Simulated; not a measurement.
All numbers below come from DFT PBE, scalar-relativistic, plane waves, PAW. All cells share a 420 eV cutoff and Γ-centred k meshes spaced at most about 0.3 Å⁻¹ (about 0.25 or finer for metals, 2π included). No spin polarisation.

These are static total energies at zero pressure.

Question: Which of these relaxed structures of MoP is the lowest in energy?
A.

```
CELL_PARAMETERS angstrom
4.08857 0.00000 0.00000
-2.04429 3.54081 0.00000
0.00000 0.00000 4.91202
ATOMIC_POSITIONS crystal
Mo 0.33333 0.66667 0.75000
Mo 0.66667 0.33333 0.25000
P 0.33333 0.66667 0.25000
P 0.66667 0.33333 0.75000
```

B.

```
CELL_PARAMETERS angstrom
3.51880 0.00000 0.00000
0.00000 3.51880 0.00000
0.00000 0.00000 2.54139
ATOMIC_POSITIONS crystal
Mo 0.50000 0.50000 0.50000
P 0.00000 0.00000 0.50000
```

C.

```
CELL_PARAMETERS angstrom
0.00000 2.70256 2.70256
2.70256 0.00000 2.70256
2.70256 2.70256 0.00000
ATOMIC_POSITIONS crystal
Mo 0.00000 0.00000 0.00000
P 0.75000 0.75000 0.75000
```

D.

```
CELL_PARAMETERS angstrom
0.00000 2.47573 2.47573
2.47573 0.00000 2.47573
2.47573 2.47573 0.00000
ATOMIC_POSITIONS crystal
Mo 0.50000 0.50000 0.50000
P 0.00000 0.00000 0.00000
```

E.

```
CELL_PARAMETERS angstrom
3.24026 0.00000 0.00000
-1.62013 2.80615 0.00000
0.00000 0.00000 3.19585
ATOMIC_POSITIONS crystal
Mo 0.00000 0.00000 0.00000
P 0.33333 0.66667 0.50000
```

Answer: E. The next of these, A, lies 0.60 eV/atom higher. Forms: E tungsten carbide type, P-6m2; A P6_3/mmc; D rock salt type, Fm-3m; C zinc blende type, F-43m; B P4/mmm. Counting P atoms around Mo (those within 1.25 times the shortest such distance or 1.15 times the sum of covalent radii): E has Mo 6; A has Mo 5; D has Mo 6; C has Mo 4; B has Mo 4. Origin: A, B, C and D, invented; E, reached from a cell as deposited in COD, among other starts. Shaken at random and relaxed again, E came back.

Cells without such a test can be saddle points. Some candidate types were left out of the draw beforehand, so a known form may be missing.
